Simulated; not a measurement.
# Gradients around a point defect in CO2 with arsenic replacing O

Defect: arsenic replacing O, cell charge -1, 48 atoms; a supercell of CO2 (space group Pbcn) built from a computed structure from the Materials Project (it need not be an observed phase), with the ions relaxed around the defect (PBE).

```yaml
crystal:
  lattice:
    - [-4.78455, 6.31554, 5.67889]
    - [4.78455, -6.31554, 5.67889]
    - [4.78455, 6.31554, -5.67889]
  atoms:
    - { symbol: C, position: [0.78661, 0.60354, 0.65537] }
    - { symbol: C, position: [0.30569, 0.10221, 0.66608] }
    - { symbol: C, position: [0.30119, 0.61930, 0.15445] }
    - { symbol: C, position: [0.80565, 0.09772, 0.15094] }
    - { symbol: C, position: [0.56679, 0.41207, 0.20587] }
    - { symbol: C, position: [0.05203, 0.89185, 0.20033] }
    - { symbol: C, position: [0.05052, 0.38054, 0.70008] }
    - { symbol: C, position: [0.56779, 0.91186, 0.69896] }
    - { symbol: C, position: [0.44803, 0.10996, 0.30069] }
    - { symbol: C, position: [0.94802, 0.60528, 0.29591] }
    - { symbol: C, position: [0.95046, 0.10834, 0.81502] }
    - { symbol: C, position: [0.43240, 0.58584, 0.79092] }
    - { symbol: C, position: [0.21834, 0.36790, 0.32304] }
    - { symbol: C, position: [0.69238, 0.89824, 0.33498] }
    - { symbol: C, position: [0.69615, 0.39785, 0.84683] }
    - { symbol: C, position: [0.19722, 0.90357, 0.85118] }
    - { symbol: As, position: [0.11392, 0.45992, 0.43948] }
    - { symbol: O, position: [0.62002, 0.95228, 0.41444] }
    - { symbol: O, position: [0.62341, 0.44750, 0.92771] }
    - { symbol: O, position: [0.10060, 0.91883, 0.90624] }
    - { symbol: O, position: [0.29067, 0.30585, 0.24316] }
    - { symbol: O, position: [0.76329, 0.84333, 0.25410] }
    - { symbol: O, position: [0.76761, 0.34791, 0.76416] }
    - { symbol: O, position: [0.29228, 0.88740, 0.79430] }
    - { symbol: O, position: [0.38027, 0.42750, 0.69476] }
    - { symbol: O, position: [0.87323, 0.95525, 0.69135] }
    - { symbol: O, position: [0.86530, 0.46057, 0.16136] }
    - { symbol: O, position: [0.36874, 0.96353, 0.16774] }
    - { symbol: O, position: [0.63066, 0.56703, 0.32594] }
    - { symbol: O, position: [0.13305, 0.03674, 0.33395] }
    - { symbol: O, position: [0.11950, 0.53679, 0.81831] }
    - { symbol: O, position: [0.63420, 0.06265, 0.82800] }
    - { symbol: O, position: [0.52795, 0.25498, 0.43415] }
    - { symbol: O, position: [0.01963, 0.75711, 0.42339] }
    - { symbol: O, position: [0.02665, 0.26147, 0.93713] }
    - { symbol: O, position: [0.48730, 0.74445, 0.89149] }
    - { symbol: O, position: [0.50237, 0.76204, 0.57061] }
    - { symbol: O, position: [0.97870, 0.22172, 0.59394] }
    - { symbol: O, position: [0.97120, 0.74601, 0.06724] }
    - { symbol: O, position: [0.50778, 0.25809, 0.08612] }
    - { symbol: O, position: [0.71634, 0.65007, 0.74101] }
    - { symbol: O, position: [0.23035, 0.14694, 0.74506] }
    - { symbol: O, position: [0.22751, 0.68188, 0.22403] }
    - { symbol: O, position: [0.73219, 0.14530, 0.23285] }
    - { symbol: O, position: [0.85702, 0.55607, 0.57022] }
    - { symbol: O, position: [0.38241, 0.05827, 0.58863] }
    - { symbol: O, position: [0.37644, 0.55846, 0.08506] }
    - { symbol: O, position: [0.86015, 0.02798, 0.05345] }
```

Atoms are numbered from 1 in the order listed; like atoms form one site, named after its first atom.

The defect sits at fractional position (0.1139, 0.4599, 0.4395).

Computed with an electronic-structure code: DFT, PBE, plane waves and PAW, scalar-relativistic, 420 eV cutoff, Γ-centred 2×3×3 k-points, Fermi–Dirac smearing 0.01 eV, cell charge -1.

V_zz is the principal component of the electric field gradient with the largest magnitude, η = (V_xx − V_yy)/V_zz and C_Q = eQV_zz/h.

Moments used: Q(75As) = 311.0 mb; Q(17O) = -25.58 mb. A dash for C_Q marks nuclei without such a moment.

The last gradient column comes from a run on the pure host: its own cell of 12 atoms at the same lattice, PBE, 6×4×5 k-points, ions relaxed with PBE. Small differences can come from the two k-meshes.

(1) What gradients do the nuclei at and around the defect feel?

Results:

(1) The run is not spin-polarised.

```tsv
site	atoms alike	distance (Å)	to the next image (Å)	V_zz (10²¹ V/m²)	η	C_Q (MHz)	V_zz (η) in the pure host
As	1	0.00	9.57	17.94	0.01	135	O 7.14 (0.03)
C13	1	1.74	8.12	-3.19	0.13	–	-2.92 (0.01)
O21	1	2.94	7.21	4.75	0.19	-2.94	7.14 (0.03)
C10	1	3.06	7.25	-2.97	0.03	–	-2.92 (0.01)
C4	1	3.10	6.75	-2.97	0.03	–	-2.92 (0.01)
C7	1	3.11	6.74	-2.96	0.03	–	-2.92 (0.01)
O27	1	3.34	7.80	7.32	0.22	-4.53	7.14 (0.03)
O43	1	3.77	6.56	6.91	0.02	-4.27	7.14 (0.03)
C15	1	6.13	6.23	-2.91	0.02	–	-2.92 (0.01)
O19	1	6.25	6.38	7.15	0.05	-4.42	7.14 (0.03)
```

The nearest sites are listed, then the nearest (where missing) and the farthest of each element, and those where the tensor moves most: 10 of 48 sites, with |V_zz| up to 7.63 on the others.

Against the pure host, among the host's own atoms, the gradient tensor moves most on O27 at 3.34 Å, by 5.57 along its most changed direction (V_zz from 7.14 to 7.32); on O19, the farthest listed (6.25 Å), it moves by 2.46.

The impurity has 1 C at 1.74 Å. It stands 0.5 Å off the host's site.

The defect repeats with the cell of 48 atoms, so it feels its images. C15 and O19 lie about as near to a second image as to the first, so V_zz and η there (zeros too) aren't those beside a lone defect. A uniform background compensates the cell's charge.

Time and hardware: of two timed runs behind this (inputs of 12 to 48 atoms), the shorter needed 37 s of wall time and the longer 6.3 min, on 1 to 4 threads of Arm Neoverse V2 or Intel Xeon Platinum 8488C (Sapphire Rapids). Launch command of the longer: `dft run input.yaml --threads 4 --pin off --max-ram 8192MiB --backend cpu --events-out ev --progress --plain --runs-dir out`. The machines were shared with other jobs. The program was a development build.
